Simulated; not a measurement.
How MnAu answers to pressure

```cif
data_structure
_symmetry_space_group_name_H-M 'P4/mmm'
_symmetry_Int_Tables_number 123
_cell_length_a 3.1887
_cell_length_b 3.1887
_cell_length_c 3.3099
_cell_angle_alpha 90.000
_cell_angle_beta 90.000
_cell_angle_gamma 90.000
_cell_volume 33.65
loop_
_atom_site_label
_atom_site_type_symbol
_atom_site_symmetry_multiplicity
_atom_site_Wyckoff_symbol
_atom_site_fract_x
_atom_site_fract_y
_atom_site_fract_z
_atom_site_occupancy
Mn1 Mn 1 d 0.50000 0.50000 0.50000 1
Au1 Au 1 a 0.00000 0.00000 0.00000 1
```

The runs use the primitive cell with vectors (3.189, 0.000, 0.000), (0.000, 3.189, 0.000), (0.000, 0.000, 3.310) Å, to which the k mesh refers.

Structure from Materials Project entry mp-12675 (possibly hypothetical), not relaxed further.

Other magnetic orders may lie lower; this is the state that the run reached.

Spin–orbit coupling is left out, though it moves levels of the heavy atoms by tenths of an eV or more.

All numbers below come from an electronic-structure code, DFT, PBE, all-electron LAPW, scalar-relativistic.

Settings: a Γ-centred 10×10×10 k mesh, Fermi–Dirac smearing of 0.03 eV, basis error target 0.25 meV/atom, spin-polarised from start moments Mn1 4 μB.

The cell is scaled evenly with fractional coordinates held.

```json
{"V/V(cell)": "0.9700", "P (GPa)": "2.38", "cell moment (μB)": "4.123"}
{"V/V(cell)": "1.0000", "P (GPa)": "-1.01", "cell moment (μB)": "4.194"}
{"V/V(cell)": "1.0300", "P (GPa)": "-4.11", "cell moment (μB)": "4.228"}
{"V/V(cell)": "1.0600", "P (GPa)": "-6.78", "cell moment (μB)": "4.243"}
```

Problem. From the rows at 0.9700 and 1.0300, what is the bulk modulus at the cell's volume?

Solution. B = −ΔP/Δln V = −[(-4.11) − (2.38)]/0.06002 = 108.1 GPa.

In a magnetic metal the moment, and with it the modulus, depend on the k mesh by some per cent, and the slopes vary along the table.

Problem. How does the moment scale with volume?

Solution. dln M/dln V = ln(4.228/4.123)/0.06002 = 0.4: expansion raises it.

Problem. Predict the row at V/V(cell) = 0.9405. How far is a linear estimate of P off?

Solution. P = 6.20 GPa, moment 4.033 μB. The linear estimate P(cell) − B ln(V/V(cell)) = 5.62 GPa misses by 0.58 GPa, since the modulus grows under compression.

Run times: 5 timed runs behind this (inputs of 2 atoms) needed 1.7 to 2.2 min of wall time each (median 1.8 min), on one thread of Arm Neoverse V2. Launch command: `dft run input.yaml --threads 1 --pin off --max-ram 3072MiB --backend cpu --events-out ev --progress --plain --runs-dir out`. The hosts were shared with other jobs. The program was a development build.
